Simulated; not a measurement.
# MnSe (Fm-3m): a series of runs, part 2 of 2

Earlier steps stand in the parts before.

## 3. Single point, r2SCAN, collinear spin, ferromagnetic start, 19.22 Å³/atom (volume scaled by 0.94)

input.yaml

```yaml
crystal:
  lattice:
    - [0.0, 2.6784741167, 2.6784741167]
    - [2.6784741167, 0.0, 2.6784741167]
    - [2.6784741167, 2.6784741167, 0.0]
  atoms:
    - { symbol: Se, position: [0.5, 0.5, 0.5] }
    - { symbol: Mn, position: [0.0, 0.0, 0.0], spin: 4.0 }
hamiltonian:
  xc: r2scan
  pseudopotentials: { kind: paw }
magnetization:
  spin_polarized: true
kpoints:
  mp_grid: { grid: [8, 8, 8] }
scf:
  occupations: { method: fermi_dirac, width: 0.05 }
output:
  forces: true
  stress: true
  eigenvalues: true
```

Potentials or basis: built-in PAW.

The run is started by

```bash
dft run input.yaml --threads 2 --pin off --max-ram 5632MiB --backend cpu --events-out ev --progress --plain --runs-dir out
```

It took 7 s on 2 threads of Arm Neoverse V2, shared host; peak memory 0.46 GiB.

The run converged. Its results:

| Property | Result |
| --- | --- |
| Free energy | -9383.8007 eV |
| Pressure | 4.7 GPa |
| Band gap on the k mesh | none (metal or under the smearing width) |
| Net moment | 4.94 μB per cell |
| Absolute moment | 4.94 μB per cell |
| Site moments | Se +0.15; Mn +4.46 μB |

Caveat: the magnetic or orbital state may not be the lowest; a cell with one magnetic atom can't hold antiferromagnetic order, which such compounds often take; semilocal functionals often make such compounds metallic where correlation or magnetic order opens a gap, which also shifts bond lengths; the PAW data sets come from PBE, with cores solved anew for the run's functional, which leaves a small shift of forces and pressure.

## 4. Single point, r2SCAN, collinear spin, ferromagnetic start, 19.62 Å³/atom (volume scaled by 0.96)

input.yaml: that of step 3 with these lines changed.

```diff
@@ -2,5 +2,5 @@
   lattice:
-    - [0.0, 2.6784741167, 2.6784741167]
-    - [2.6784741167, 0.0, 2.6784741167]
-    - [2.6784741167, 2.6784741167, 0.0]
+    - [0.0, 2.697337232, 2.697337232]
+    - [2.697337232, 0.0, 2.697337232]
+    - [2.697337232, 2.697337232, 0.0]
   atoms:
```

The run is started by

```bash
dft run input.yaml --threads 2 --pin off --max-ram 5632MiB --backend cpu --events-out ev --progress --plain --runs-dir out
```

Wall time 6.9 s (2 threads of Arm Neoverse V2, shared host); peak memory 0.46 GiB.

It converged, with:

* Free energy: -9383.8203 eV
* Pressure: 3.0 GPa
* Band gap on the k mesh: none (metal or under the smearing width)
* Net moment: 4.96 μB per cell
* Absolute moment: 4.96 μB per cell
* Site moments: Se +0.15; Mn +4.48 μB

Caveat: the magnetic or orbital state may not be the lowest; a cell with one magnetic atom can't hold antiferromagnetic order, which such compounds often take; semilocal functionals often make such compounds metallic where correlation or magnetic order opens a gap, which also shifts bond lengths; the PAW data sets come from PBE, with cores solved anew for the run's functional, which leaves a small shift of forces and pressure.

## 5. Single point, r2SCAN, collinear spin, ferromagnetic start, 20.03 Å³/atom (volume scaled by 0.98)

input.yaml: that of step 4 with these lines changed.

```diff
@@ -2,5 +2,5 @@
   lattice:
-    - [0.0, 2.697337232, 2.697337232]
-    - [2.697337232, 0.0, 2.697337232]
-    - [2.697337232, 2.697337232, 0.0]
+    - [0.0, 2.7159401456, 2.7159401456]
+    - [2.7159401456, 0.0, 2.7159401456]
+    - [2.7159401456, 2.7159401456, 0.0]
   atoms:
```

The run is started by

```bash
dft run input.yaml --threads 2 --pin off --max-ram 5632MiB --backend cpu --events-out ev --progress --plain --runs-dir out
```

Wall time 7.8 s (2 threads of Arm Neoverse V2, shared host); peak memory 0.47 GiB.

It converged, with:

* Free energy: -9383.8314 eV
* Pressure: 1.4 GPa
* Band gap on the k mesh: none (metal or under the smearing width)
* Net moment: 4.98 μB per cell
* Absolute moment: 4.98 μB per cell
* Site moments: Se +0.15; Mn +4.51 μB

Caveat: the magnetic or orbital state may not be the lowest; a cell with one magnetic atom can't hold antiferromagnetic order, which such compounds often take; semilocal functionals often make such compounds metallic where correlation or magnetic order opens a gap, which also shifts bond lengths; the PAW data sets come from PBE, with cores solved anew for the run's functional, which leaves a small shift of forces and pressure.

## 6. Single point, r2SCAN, collinear spin, ferromagnetic start, 20.44 Å³/atom

input.yaml: that of step 5 with these lines changed.

```diff
@@ -2,5 +2,5 @@
   lattice:
-    - [0.0, 2.7159401456, 2.7159401456]
-    - [2.7159401456, 0.0, 2.7159401456]
-    - [2.7159401456, 2.7159401456, 0.0]
+    - [0.0, 2.7342916492, 2.7342916492]
+    - [2.7342916492, 0.0, 2.7342916492]
+    - [2.7342916492, 2.7342916492, 0.0]
   atoms:
@@ -21 +21,5 @@
   eigenvalues: true
+  write_density: true
+  write_potential: true
+  elf: true
+  volumetric_format: npy
```

Potentials or basis: built-in PAW.

The run is started by

```bash
dft run input.yaml --threads 2 --pin off --max-ram 5632MiB --backend cpu --events-out ev --progress --plain --runs-dir out
```

Wall time 8 s (2 threads of Arm Neoverse V2, shared host); peak memory 0.48 GiB.

Results (log left out):

- Free energy: -9383.8349 eV
- Pressure: 0.0 GPa
- Band gap on the k mesh: none (metal or under the smearing width)
- Net moment: 4.99 μB per cell
- Absolute moment: 4.99 μB per cell
- Site moments: Se +0.14; Mn +4.53 μB

Caveat: the magnetic or orbital state may not be the lowest; a cell with one magnetic atom can't hold antiferromagnetic order, which such compounds often take; semilocal functionals often make such compounds metallic where correlation or magnetic order opens a gap, which also shifts bond lengths; the PAW data sets come from PBE, with cores solved anew for the run's functional, which leaves a small shift of forces and pressure.

## 7. Single point, r2SCAN, collinear spin, ferromagnetic start, 20.85 Å³/atom (volume scaled by 1.02)

input.yaml

```yaml
crystal:
  lattice:
    - [0.0, 2.7524000686, 2.7524000686]
    - [2.7524000686, 0.0, 2.7524000686]
    - [2.7524000686, 2.7524000686, 0.0]
  atoms:
    - { symbol: Se, position: [0.5, 0.5, 0.5] }
    - { symbol: Mn, position: [0.0, 0.0, 0.0], spin: 4.0 }
hamiltonian:
  xc: r2scan
  pseudopotentials: { kind: paw }
magnetization:
  spin_polarized: true
kpoints:
  mp_grid: { grid: [8, 8, 8] }
scf:
  occupations: { method: fermi_dirac, width: 0.05 }
output:
  forces: true
  stress: true
  eigenvalues: true
```

The run is started by

```bash
dft run input.yaml --threads 2 --pin off --max-ram 5632MiB --backend cpu --events-out ev --progress --plain --runs-dir out
```

Run time: 7.2 s. Hardware: 2 threads of Arm Neoverse V2, shared host; peak memory 0.47 GiB.

Results (log left out):

| Quantity | Value |
| --- | --- |
| Free energy | -9383.8312 eV |
| Pressure | -1.4 GPa |
| Band gap on the k mesh | 0.14 eV, indirect (least direct gap 1.68 eV) |
| Net moment | 4.99 μB per cell |
| Absolute moment | 5.00 μB per cell |
| Site moments | Se +0.14; Mn +4.55 μB |

Caveat: the magnetic or orbital state may not be the lowest; a cell with one magnetic atom can't hold antiferromagnetic order, which such compounds often take; the PAW data sets come from PBE, with cores solved anew for the run's functional, which leaves a small shift of forces and pressure.

## 8. Single point, r2SCAN, collinear spin, ferromagnetic start, 21.26 Å³/atom (volume scaled by 1.04)

input.yaml: that of step 7 with these lines changed.

```diff
@@ -2,5 +2,5 @@
   lattice:
-    - [0.0, 2.7524000686, 2.7524000686]
-    - [2.7524000686, 0.0, 2.7524000686]
-    - [2.7524000686, 2.7524000686, 0.0]
+    - [0.0, 2.7702732972, 2.7702732972]
+    - [2.7702732972, 0.0, 2.7702732972]
+    - [2.7702732972, 2.7702732972, 0.0]
   atoms:
```

The run is started by

```bash
dft run input.yaml --threads 2 --pin off --max-ram 5632MiB --backend cpu --events-out ev --progress --plain --runs-dir out
```

Wall time 7.3 s (2 threads of Arm Neoverse V2, shared host); peak memory 0.47 GiB.

The run converged. Its results:

```yaml
Free_energy: -9383.8210 eV
Pressure: -2.6 GPa
Band_gap_on_the_k_mesh: 0.26 eV, indirect (least direct gap 1.73 eV)
Net_moment: 5.00 μB per cell
Absolute_moment: 5.00 μB per cell
Site_moments: Se +0.13; Mn +4.56 μB
```

Caveat: the magnetic or orbital state may not be the lowest; a cell with one magnetic atom can't hold antiferromagnetic order, which such compounds often take; the PAW data sets come from PBE, with cores solved anew for the run's functional, which leaves a small shift of forces and pressure.

## 9. Single point, r2SCAN, collinear spin, ferromagnetic start, 21.67 Å³/atom (volume scaled by 1.06)

input.yaml: that of step 8 with these lines changed.

```diff
@@ -2,5 +2,5 @@
   lattice:
-    - [0.0, 2.7702732972, 2.7702732972]
-    - [2.7702732972, 0.0, 2.7702732972]
-    - [2.7702732972, 2.7702732972, 0.0]
+    - [0.0, 2.7879188258, 2.7879188258]
+    - [2.7879188258, 0.0, 2.7879188258]
+    - [2.7879188258, 2.7879188258, 0.0]
   atoms:
@@ -21 +21,5 @@
   eigenvalues: true
+  write_density: true
+  write_potential: true
+  elf: true
+  volumetric_format: npy
```

Potentials or basis: built-in PAW.

The run is started by

```bash
dft run input.yaml --threads 2 --pin off --max-ram 5632MiB --backend cpu --events-out ev --progress --plain --runs-dir out
```

Run time: 8.1 s. Hardware: 2 threads of Arm Neoverse V2, shared host; peak memory 0.48 GiB.

It converged, with:

```yaml
Free_energy: -9383.8046 eV
Pressure: -3.8 GPa
Band_gap_on_the_k_mesh: 0.38 eV, indirect (least direct gap 1.78 eV)
Net_moment: 5.00 μB per cell
Absolute_moment: 5.00 μB per cell
Site_moments: Se +0.13; Mn +4.58 μB
```

Caveat: the magnetic or orbital state may not be the lowest; a cell with one magnetic atom can't hold antiferromagnetic order, which such compounds often take; the PAW data sets come from PBE, with cores solved anew for the run's functional, which leaves a small shift of forces and pressure.

## 10. Equation of state, r2SCAN, collinear spin, ferromagnetic start

Potentials or basis: built-in PAW.

No new run: the results of the series are fitted here.

Results:

```
Equilibrium volume                      : 20.43 Å³/atom
Bulk modulus                            : 70 GPa
Pressure derivative of the bulk modulus : 3.0
```

Energy against volume, from the lowest point:
| volume (Å³/atom) | energy (meV/atom) |
| --- | --- |
| 19.216 | 17.11 |
| 19.625 | 7.30 |
| 20.034 | 1.74 |
| 20.443 | 0.00 |
| 20.851 | 1.82 |
| 21.260 | 6.96 |
| 21.669 | 15.13 |

Caveat: the magnetic or orbital state may not be the lowest; the PAW data sets were made with another functional, which shifts forces and pressure a little.
